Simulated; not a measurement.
Crystal: TaCo3.

```
Ta Co
1.0
     3.67000    0.00000    0.00000
     0.00000    3.67000    0.00000
     0.00000    0.00000    3.67000
Ta Co
1 3
Direct
  0.00000 0.00000 0.00000
  0.50000 0.50000 0.00000
  0.50000 0.00000 0.50000
  0.00000 0.50000 0.50000
```

Base run:

- Program: an electronic-structure code
- Functional: PBEsol
- Potentials or basis: built-in PAW
- Cutoff: 420 eV (not typed: the program's choice for these potentials)
- k mesh: 6 × 6 × 6
- Occupations: fermi-dirac, width 0.05 eV
- Spin: collinear spin, ferromagnetic start
- Starting moments: [0.0, 2.0, 2.0, 2.0] μB
- Fixed moment: 6 μB

Its results: pressure 6.9 GPa; site moments Ta +0.19; Co +1.85 μB.

**Question.** The run is repeated on the same cell with these changes: fixed moment from 6 μB to 9 μB; moments at the start from [0.0, 2.0, 2.0, 2.0] to [0.0, 3.0, 3.0, 3.0]. What comes out?

**Answer.** Pressure 23.2 GPa; site moments Ta +0.87; Co +2.43 μB.

Caveats: the total moment is fixed, so each spin has its own Fermi level; the PAW data sets come from PBE, with cores solved anew for the run's functional, which leaves a small shift of forces and pressure; the thresholds are loose for stress.

Run times: of two timed runs behind this (PBEsol single point; inputs of 4 atoms), the shorter took 1.6 s of wall time and the longer 1.8 s, on 2 threads of Intel Xeon 6975P-C (Granite Rapids). The hosts were shared with other jobs. The program was a development build.
